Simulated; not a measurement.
# AlTlF4: a trial structure relaxed, part 3 of 4

Where does AlTlF4 go from the start given, structure reported for this formula (P4/mmm, No. 123)?

DFT PBE, scalar-relativistic, plane waves, PAW.

### 4 Full relaxation

Input file input.yaml:

```yaml
crystal:
  lattice:
    - [3.6998846923, 0.0, 0.0]
    - [0.0, 3.6998846923, 0.0]
    - [0.0, 0.0, 6.4699835307]
  atoms:
    - { symbol: Al, position: [0.0, 0.0, 0.0] }
    - { symbol: Tl, position: [0.5, 0.5, 0.5] }
    - { symbol: F, position: [0.5, 0.0, 0.0] }
    - { symbol: F, position: [0.0, 0.5, 0.0] }
    - { symbol: F, position: [0.0, 0.0, 0.2770336021] }
    - { symbol: F, position: [0.0, 0.0, 0.7229663979] }
basis:
  ecutwfc: 420
kpoints:
  mp_grid: { grid: [6, 6, 4] }
hamiltonian:
  xc: pbe
scf:
  occupations: { method: gaussian, width: 0.02 }
output:
  forces: true
  stress: true
  eigenvalues: true
relax:
  adjacent_minimum: "off"
  f_tol: 0.01
  max_steps: 80
  cell: { stress_tol: 0.05 }
```

The run is started by

```sh
$ dft run input.yaml --threads 1 --pin off --max-ram 2560MiB --backend cpu --events-out ev --progress --plain --runs-dir out
```

Standard output:

```text
Warning: RAYON_NUM_THREADS=1 ignored (pool sized by the plan → 1); use --threads N
Engine: dft, aarch64-unknown-linux-gnu
Pseudopotentials: kind: paw
Pseudopotential: Al, paw, valence charge 3, recommended cutoff 420 eV (normal), Al.paw
Pseudopotential: Tl, paw, valence charge 13, recommended cutoff 420 eV (normal), Tl.paw
Pseudopotential: F, paw, valence charge 7, recommended cutoff 420 eV (normal), F.paw
Functional definition: PBE
  parameter kappa = 0.804
  parameter beta = 0.06672455060314922
  exchange = pbe_x(kappa = kappa, mu = beta*pi^2/3)
  correlation = pbe_c(beta = beta)
Crystal: 6 atoms, lattice volume = 88.569 Å³
Basis set: ecut = 420 eV, 1749 PW (Γ), exchange–correlation on 50×50×90 points (8 copies of the dense FFT grid, shifted against one another)
Bands: 28, of which v1, the nominal top of the filled ones, is band 22 counted from 1 (21 counted from 0)
Symmetry: 16 space group operations
Space group: P4/mmm (ITA 123), of the structure as read, at distance tolerance 4.5e-5 Å
k-points: 30 of 144
Non-local potential: Al, projectors of the file, l = 0: 2, l = 1: 2, l = 2: 1
Non-local potential: Tl, projectors of the file, l = 0: 2, l = 1: 2, l = 2: 2, l = 3: 1
Non-local potential: F, projectors of the file, l = 0: 2, l = 1: 2, l = 2: 1
PAW form: soft (Blöchl's): semilocal exchange-correlation on the pseudo side does not see the compensation charge
PAW one-centre angular grid: Al, 110 points (default); XC on 64 Gauss nodes
PAW one-centre angular grid: Tl, 590 points (default); XC on 64 Gauss nodes
PAW one-centre angular grid: F, 110 points (default); XC on 64 Gauss nodes
Initial density: superposition of atomic densities (neutral atoms: chi_scale 0, normalization atom), corrected by the library's trained network
Initial wavefunctions: pseudopotential atomic-orbital guess
Functional: x = pbe(κ = 0.804, μ = 0.2195149727645171), c = pbe(β = 0.06672455060314922)
SCF iter   1: F=—  HF=-15221.869132 eV  |F-HF|=—  |Δ(HF+E_count)|=         —  Δρ=7.00e-4  dr2=2.07e-4  ethr=1.77e-3  ⟨swp⟩=6.9  Hψ=3823  notcnv=0
preconditioner: auto → Resta (q_TF=auto, 2.428 Å⁻¹)  ε∞=3.5  [insulator: Δε(μ)=4.269 eV  Ē_g=16.695 eV  σ=0.020 eV  W_gap=1.00  n_scr=20 (ndim 8)  ℏωp=26.2 eV  f_vac=0.061  D(μ)=0.00/eV (n_scr^D=0)  ε∞_Penn≈3.5]
SCF iter   2: F=—  HF=-15221.871437 eV  |F-HF|=—  |Δ(HF+E_count)|=   2.30e-3  Δρ=3.90e-4  dr2=8.11e-5  ethr=4.71e-7  ⟨swp⟩=2.8  Hψ=1909  notcnv=0  defer=32
SCF iter   3: F=—  HF=-15221.870135 eV  |F-HF|=—  |Δ(HF+E_count)|=   1.30e-3  Δρ=2.83e-4  dr2=3.71e-5  ethr=1.84e-7  ⟨swp⟩=2.0  Hψ=1462  notcnv=0  defer=32
SCF iter   4: F=—  HF=-15221.870130 eV  |F-HF|=—  |Δ(HF+E_count)|=   5.81e-6  Δρ=5.80e-5  dr2=3.19e-6  ethr=8.42e-8  ⟨swp⟩=2.0  Hψ=1329  notcnv=0  defer=32
SCF iter   5: F=—  HF=-15221.870130 eV  |F-HF|=—  |Δ(HF+E_count)|=   6.58e-7  Δρ=3.18e-5  dr2=6.92e-7  ethr=7.25e-9  ⟨swp⟩=2.0  Hψ=1130  notcnv=0  defer=32
SCF iter   6: F=—  HF=-15221.870131 eV  |F-HF|=—  |Δ(HF+E_count)|=   4.32e-7  Δρ=1.83e-5  dr2=1.74e-7  ethr=1.57e-9  ⟨swp⟩=2.0  Hψ=1388  notcnv=0  defer=32
SCF iter   7: F=-15221.870131 eV  HF=-15221.870131 eV  |F-HF|=4.98e-10  |Δ(HF+E_count)|=   3.47e-8  Δρ=2.69e-6  dr2=7.72e-9  ethr=2.27e-10  ⟨swp⟩=8.1  Hψ=3273  notcnv=0
SCF 1 converged in 7 iterations: F = -15221.870131 eV  dr2 = 7.72e-9
relax step   1: F+E_penalty+E_count = -15221.87013069 eV  Δ(F+E_penalty+E_count) = +0.000e0 eV  max|allowed force component| = 7.197e-3 eV/Å  Δτ_max = 0.0000 Å  P = +0.273 GPa  Ω = 88.569 Å³  (7 SCF iters, dr2 threshold 1.00e-7 eV, accepted)
Crystal: 6 atoms, lattice volume = 88.992 Å³
Initial density: handed on by an earlier stage of this run
Initial wavefunctions: those handed on with the density
iter 1 solved again at ethr=6.78e-7 eV; its pass at ethr=3.10e-3 eV (dr2=2.98e-4 eV) is discarded
SCF iter   1: F=—  HF=-15221.870449 eV  |F-HF|=—  |Δ(HF+E_count)|=         —  Δρ=7.34e-4  dr2=2.58e-4  ethr=6.78e-7  ⟨swp⟩=2.0  Hψ=4279  notcnv=0
preconditioner: auto → Resta (q_TF=auto, 2.426 Å⁻¹)  ε∞=3.5  [insulator: Δε(μ)=4.269 eV  Ē_g=16.676 eV  σ=0.020 eV  W_gap=1.00  n_scr=20 (ndim 8)  ℏωp=26.1 eV  f_vac=0.062  D(μ)=0.00/eV (n_scr^D=0)  ε∞_Penn≈3.5]
SCF iter   2: F=—  HF=-15221.870393 eV  |F-HF|=—  |Δ(HF+E_count)|=   5.63e-5  Δρ=3.83e-4  dr2=8.44e-5  ethr=5.87e-7  ⟨swp⟩=2.2  Hψ=1072  notcnv=0
SCF iter   3: F=—  HF=-15221.868830 eV  |F-HF|=—  |Δ(HF+E_count)|=   1.56e-3  Δρ=1.61e-4  dr2=2.04e-5  ethr=1.92e-7  ⟨swp⟩=2.0  Hψ=1407  notcnv=0
SCF iter   4: F=—  HF=-15221.868823 eV  |F-HF|=—  |Δ(HF+E_count)|=   6.56e-6  Δρ=4.39e-5  dr2=1.74e-6  ethr=4.64e-8  ⟨swp⟩=2.0  Hψ=1318  notcnv=0
SCF iter   5: F=—  HF=-15221.868823 eV  |F-HF|=—  |Δ(HF+E_count)|=   2.73e-7  Δρ=2.22e-5  dr2=2.34e-7  ethr=3.96e-9  ⟨swp⟩=2.0  Hψ=1167  notcnv=0
SCF iter   6: F=-15221.868823 eV  HF=-15221.868823 eV  |F-HF|=9.98e-9  |Δ(HF+E_count)|=   2.74e-9  Δρ=6.49e-6  dr2=3.09e-8  ethr=4.58e-10  ⟨swp⟩=5.2  Hψ=3060  notcnv=0
SCF 2 converged in 6 iterations: F = -15221.868823 eV  dr2 = 3.09e-8
relax step   2: F+E_penalty+E_count = -15221.86882314 eV  Δ(F+E_penalty+E_count) = +1.308e-3 eV  max|allowed force component| = 2.917e-2 eV/Å  Δτ_max = 0.0066 Å  P = +0.051 GPa  Ω = 88.992 Å³  energy of the carried Pulay correction = -1.469e-3 eV  (6 SCF iters, dr2 threshold 2.01e-7 eV, accepted)
Crystal: 6 atoms, lattice volume = 88.899 Å³
iter 1 solved again at ethr=8.01e-8 eV; its pass at ethr=3.10e-3 eV (dr2=3.52e-5 eV) is discarded
SCF iter   1: F=—  HF=-15221.870809 eV  |F-HF|=—  |Δ(HF+E_count)|=         —  Δρ=3.56e-4  dr2=3.23e-5  ethr=8.01e-8  ⟨swp⟩=2.1  Hψ=4143  notcnv=0
preconditioner: auto → Resta (q_TF=auto, 2.427 Å⁻¹)  ε∞=3.5  [insulator: Δε(μ)=4.264 eV  Ē_g=16.674 eV  σ=0.020 eV  W_gap=1.00  n_scr=20 (ndim 8)  ℏωp=26.1 eV  f_vac=0.059  D(μ)=0.00/eV (n_scr^D=0)  ε∞_Penn≈3.5]
SCF iter   2: F=—  HF=-15221.869265 eV  |F-HF|=—  |Δ(HF+E_count)|=   1.54e-3  Δρ=1.78e-4  dr2=8.11e-6  ethr=7.35e-8  ⟨swp⟩=2.3  Hψ=1555  notcnv=0
SCF iter   3: F=—  HF=-15221.869264 eV  |F-HF|=—  |Δ(HF+E_count)|=   7.22e-7  Δρ=4.53e-5  dr2=1.31e-6  ethr=1.84e-8  ⟨swp⟩=2.7  Hψ=1383  notcnv=0
SCF iter   4: F=—  HF=-15221.869264 eV  |F-HF|=—  |Δ(HF+E_count)|=   3.53e-7  Δρ=1.25e-5  dr2=1.60e-7  ethr=2.97e-9  ⟨swp⟩=2.0  Hψ=1242  notcnv=0
SCF iter   5: F=-15221.869263 eV  HF=-15221.869263 eV  |F-HF|=5.57e-9  |Δ(HF+E_count)|=   3.78e-8  Δρ=6.20e-6  dr2=1.83e-8  ethr=1.21e-10  ⟨swp⟩=4.6  Hψ=2904  notcnv=0
SCF 3 converged in 5 iterations: F = -15221.869263 eV  dr2 = 1.83e-8
relax step   3: F+E_penalty+E_count = -15221.86926346 eV  Δ(F+E_penalty+E_count) = -4.403e-4 eV  max|allowed force component| = 6.588e-3 eV/Å  Δτ_max = 0.0033 Å  P = +0.046 GPa  Ω = 88.899 Å³  energy of the carried Pulay correction = -1.146e-3 eV  (5 SCF iters, dr2 threshold 5.32e-8 eV, accepted)
Crystal: 6 atoms, lattice volume = 88.931 Å³
iter 1 solved again at ethr=6.70e-9 eV; its pass at ethr=3.10e-3 eV (dr2=2.95e-6 eV) is discarded
SCF iter   1: F=—  HF=-15221.870703 eV  |F-HF|=—  |Δ(HF+E_count)|=         —  Δρ=7.45e-5  dr2=3.02e-6  ethr=6.70e-9  ⟨swp⟩=2.0  Hψ=4115  notcnv=0
preconditioner: auto → Resta (q_TF=auto, 2.426 Å⁻¹)  ε∞=3.5  [insulator: Δε(μ)=4.270 eV  Ē_g=16.672 eV  σ=0.020 eV  W_gap=1.00  n_scr=20 (ndim 8)  ℏωp=26.1 eV  f_vac=0.060  D(μ)=0.00/eV (n_scr^D=0)  ε∞_Penn≈3.5]
SCF iter   2: F=—  HF=-15221.869165 eV  |F-HF|=—  |Δ(HF+E_count)|=   1.54e-3  Δρ=3.97e-5  dr2=1.29e-6  ethr=6.70e-9  ⟨swp⟩=2.0  Hψ=1498  notcnv=0
SCF iter   3: F=—  HF=-15221.869164 eV  |F-HF|=—  |Δ(HF+E_count)|=   3.97e-7  Δρ=1.78e-5  dr2=2.39e-7  ethr=2.92e-9  ⟨swp⟩=2.1  Hψ=1209  notcnv=0
SCF iter   4: F=—  HF=-15221.869164 eV  |F-HF|=—  |Δ(HF+E_count)|=   6.12e-8  Δρ=7.54e-6  dr2=4.27e-8  ethr=5.43e-10  ⟨swp⟩=2.0  Hψ=1436  notcnv=0
SCF iter   5: F=—  HF=-15221.869164 eV  |F-HF|=—  |Δ(HF+E_count)|=   6.62e-9  Δρ=3.82e-6  dr2=9.10e-9  ethr=9.71e-11  ⟨swp⟩=2.0  Hψ=1262  notcnv=0
SCF iter   6: F=-15221.869164 eV  HF=-15221.869164 eV  |F-HF|=1.41e-9  |Δ(HF+E_count)|=   1.80e-9  Δρ=1.92e-6  dr2=1.99e-9  ethr=1.81e-11  ⟨swp⟩=4.0  Hψ=2585  notcnv=0
SCF 4 converged in 6 iterations: F = -15221.869164 eV  dr2 = 1.99e-9
relax step   4: F+E_penalty+E_count = -15221.86916419 eV  Δ(F+E_penalty+E_count) = +9.927e-5 eV  max|allowed force component| = 7.835e-5 eV/Å  Δτ_max = 0.0006 Å  P = -0.000 GPa  Ω = 88.931 Å³  energy of the carried Pulay correction = -1.258e-3 eV  (6 SCF iters, dr2 threshold 7.97e-9 eV, accepted)
Initial wavefunctions: pseudopotential atomic-orbital guess (no wavefunctions were taken with the density)
iter 1 solved again at ethr=1.58e-7 eV; its pass at ethr=3.10e-3 eV (dr2=6.95e-5 eV) is discarded
SCF iter   1: F=—  HF=-15221.872063 eV  |F-HF|=—  |Δ(HF+E_count)|=         —  Δρ=6.62e-5  dr2=6.58e-7  ethr=1.58e-7  ⟨swp⟩=3.0  Hψ=6071  notcnv=0
preconditioner: auto → Resta (q_TF=auto, 2.426 Å⁻¹)  ε∞=3.5  [insulator: Δε(μ)=4.269 eV  Ē_g=16.672 eV  σ=0.020 eV  W_gap=1.00  n_scr=20 (ndim 8)  ℏωp=26.1 eV  f_vac=0.060  D(μ)=0.00/eV (n_scr^D=0)  ε∞_Penn≈3.5]
SCF iter   2: F=—  HF=-15221.870553 eV  |F-HF|=—  |Δ(HF+E_count)|=   1.51e-3  Δρ=3.05e-5  dr2=2.48e-7  ethr=1.50e-9  ⟨swp⟩=3.0  Hψ=1630  notcnv=0
SCF iter   3: F=—  HF=-15221.870558 eV  |F-HF|=—  |Δ(HF+E_count)|=   4.73e-6  Δρ=1.80e-5  dr2=4.66e-8  ethr=5.63e-10  ⟨swp⟩=2.6  Hψ=1322  notcnv=0
SCF iter   4: F=—  HF=-15221.870561 eV  |F-HF|=—  |Δ(HF+E_count)|=   3.10e-6  Δρ=2.27e-6  dr2=2.13e-9  ethr=1.06e-10  ⟨swp⟩=2.2  Hψ=1270  notcnv=0
SCF iter   5: F=—  HF=-15221.870561 eV  |F-HF|=—  |Δ(HF+E_count)|=  3.55e-10  Δρ=1.04e-6  dr2=4.89e-10  ethr=4.83e-12  ⟨swp⟩=2.0  Hψ=1476  notcnv=0
SCF iter   6: F=—  HF=-15221.870561 eV  |F-HF|=—  |Δ(HF+E_count)|=  4.55e-11  Δρ=4.22e-7  dr2=7.06e-11  ethr=1.11e-12  ⟨swp⟩=2.0  Hψ=1263  notcnv=0
SCF iter   7: F=-15221.870561 eV  HF=-15221.870561 eV  |F-HF|=1.82e-12  |Δ(HF+E_count)|=  1.46e-11  Δρ=4.44e-8  dr2=1.60e-12  ethr=1.00e-12  ⟨swp⟩=4.1  Hψ=2614  notcnv=0
SCF 5 converged in 7 iterations: F = -15221.870561 eV  dr2 = 1.60e-12
relax step   5: F+E_penalty+E_count = -15221.87056108 eV  Δ(F+E_penalty+E_count) = -1.397e-3 eV  max|allowed force component| = 1.887e-4 eV/Å  Δτ_max = 0.0000 Å  P = +0.031 GPa  Ω = 88.931 Å³  stress off target by 3.78e-2 GPa  SCF on the basis re-selected at this cell (its energy is not comparable with the rows above)  (7 SCF iters)
basis re-selected at this cell: Δ(F+E_penalty+E_count) = -1.397e-3 eV, ΔP = +0.032 GPa vs the last step (what re-selecting the basis moved, of the pressure what is left beyond the Pulay correction that the steps carried, after the strain that the cell walked since its last selection, with what the two solves' SCF thresholds leave and, on support functions, any second-order correction that the steps lacked; it is no measure of the basis error at this ecutwfc). This SCF's stress stands 3.78e-2 GPa from its target on what of the cell is left free (relax.cell.stress_tol is 5.00e-2 GPa) and its largest allowed force component is 1.89e-4 eV/Å (relax.f_tol is 1.00e-2 eV/Å): within both
SCF converged after 7 iterations
Free energy (F): -15221.870561 eV
Harris-Foulkes:  -15221.870561 eV  (|F-HF|=1.82e-12)
Internal energy: -15221.870561 eV  (E = F + TS)
E sigma→0 (E₀):  -15221.870561 eV
Fermi energy:    5.236832 eV
--- Per-component energies (eV) ---
  E_band       = -188.050007
  E_kinetic    = 1186.772263
  E_local      = -3409.674993  (includes V_loc(G=0)·N_el)
  E_nonlocal   = 620.415797
  E_hartree    = 1267.022586
  E_xc         = -591.616373
  E_vxc        = -582.253956  (∫ρ·V_xc dr)
  E_paw        = -11431.713016  (= ΣΔE_a)
  E_vpaw       = -537.362695  (= ΣTr[D̂ρ^β])
  E_aug_tail   = 0.008430  (compensation charges beyond the density's cutoff)
  E_ewald      = -2863.085255
  E_smearing   = -0.000000  (= −TS)
  E_closure    = -0.000000  (closes the sum)
  Σ components = -15221.870561   (vs F -15221.870561, Δ=0.00e0)
--- Forces (eV/Å), atoms counted from 1 ---
  atom   1  Al    -0.00000000    -0.00000000     0.00000000
  atom   2  Tl    -0.00000000     0.00000000     0.00000000
  atom   3  F     -0.00000000     0.00000000     0.00000000
  atom   4  F      0.00000000     0.00000000     0.00000000
  atom   5  F      0.00000000     0.00000000     0.00018867
  atom   6  F      0.00000000     0.00000000    -0.00018867
  max |Σ_I F_I| component: 2.05e-28 eV/Å
--- Stress (GPa, compression-positive) ---
        0.028256       0.000000       0.000000
        0.000000       0.028256       0.000000
        0.000000       0.000000       0.037793
  P = ⅓ Tr σ = 0.0314 GPa (0.314 kbar)
--- Band table (eV; the first three rows and the last of 30) ---
  k-point 0: bands = ["-19.2372", "-18.1864", "-17.5462", "-17.4852", "-5.5419", "-5.4188", "-5.2759", "-5.2759", "-5.2135", "-2.2132", "-2.2132", "-1.3447", "-0.7451", "0.9921", "1.0507", "1.1350", "1.1350", "1.3518", "1.4144", "1.4144", "1.5281", "1.5281", "8.5610", "11.0709", "12.7764", "12.7764", "14.6629", "15.5922"]
  k-point 1: bands = ["-19.2343", "-18.1864", "-17.5982", "-17.4363", "-5.5422", "-5.4210", "-5.2768", "-5.2768", "-5.2135", "-2.2068", "-2.2068", "-1.3256", "-0.6432", "0.5155", "0.9932", "1.1354", "1.1354", "1.2712", "1.2712", "1.6686", "1.6686", "1.8539", "8.0364", "11.7257", "12.7694", "12.7694", "15.0008", "15.7115"]
  k-point 2: bands = ["-19.2312", "-18.1864", "-17.6293", "-17.4083", "-5.5424", "-5.4233", "-5.2776", "-5.2776", "-5.2135", "-2.1999", "-2.1999", "-1.3109", "-0.4600", "0.1279", "0.9942", "1.1360", "1.1360", "1.1931", "1.1931", "1.7444", "1.7444", "2.1405", "7.6232", "12.2951", "12.7625", "12.7625", "15.6012", "15.8593"]
  k-point 29: bands = ["-18.5561", "-18.5561", "-17.5800", "-17.5751", "-5.4045", "-5.3745", "-5.3745", "-5.2536", "-5.1449", "-3.8779", "-0.9284", "-0.4325", "-0.4325", "-0.3565", "-0.0264", "0.9908", "1.2304", "1.2304", "1.8360", "1.8360", "1.9061", "2.1137", "8.5397", "8.5397", "10.0495", "14.9240", "14.9240", "15.3176"]
--- Relaxed structure (4 steps of the walk, 4 accepted, 1 SCFs on fresh bases) ---
  F+E_penalty+E_count = -15221.87056108 eV   max|allowed force component| = 1.887e-4 eV/Å   (the final SCF, on the basis selected at the relaxed cell)
  cell:  # Å, volume = 88.9315 Å³
    - [3.7036450882309144, -9.991150655897561e-36, 0.0]
    - [-9.991150655897561e-36, 3.7036450882309144, 0.0]
    - [0.0, 0.0, 6.48330912032594]
  atoms:
    - { symbol: Al, position: [9.488970836746363e-37, -7.07436665061001e-37, 0.0] }
    - { symbol: Tl, position: [0.49999999999999994, 0.49999999999999994, 0.49999999999999994] }
    - { symbol: F, position: [0.49999999999999994, -1.9909894166387436e-37, 0.0] }
    - { symbol: F, position: [1.355567262392338e-37, 0.49999999999999994, 0.0] }
    - { symbol: F, position: [-4.7444854183731815e-37, -3.0076648634329984e-37, 0.2766170745824092] }
    - { symbol: F, position: [-4.7444854183731815e-37, -4.659762464473658e-38, 0.7233829254175905] }
```

Wall time 25 s (1 thread of Arm Neoverse V1, shared host); peak memory 0.37 GiB.

Step by step:

```
step  energy from step 1 (eV/cell)  largest force component (eV/Å)  pressure (GPa)  volume (Å³)
   1                        0.0000                          0.0072            0.27        88.57
   2                        0.0013                          0.0292            0.05        88.99
   3                        0.0009                          0.0066            0.05        88.90
   4                        0.0010                          0.0001            0.00        88.93
   5                       -0.0004                          0.0002            0.03        88.93
```

Step 1 is the start. Step 5 repeats the geometry before it on a plane-wave basis chosen anew for that cell, so its energy need not be comparable with the rows above. The walk judges its steps with a correction for the finite basis (Pulay term) that this column leaves out, so accepted steps can climb here and lower ones be refused.

|  | before | after | change |
| --- | --- | --- | --- |
| a (Å) | 3.700 | 3.704 | +0.1 % |
| b (Å) | 3.700 | 3.704 | +0.1 % |
| c (Å) | 6.470 | 6.483 | +0.2 % |
| volume (Å³/atom) | 14.76 | 14.82 | +0.4 % |
| shortest distance (Å) | 1.792 | 1.793 | +0.1 % |
| space group (0.01 Å) | P4/mmm | P4/mmm | same |

The run keeps the 16 symmetry operations of the start, so it could not have lowered the symmetry.

[end of part 3 of 4]
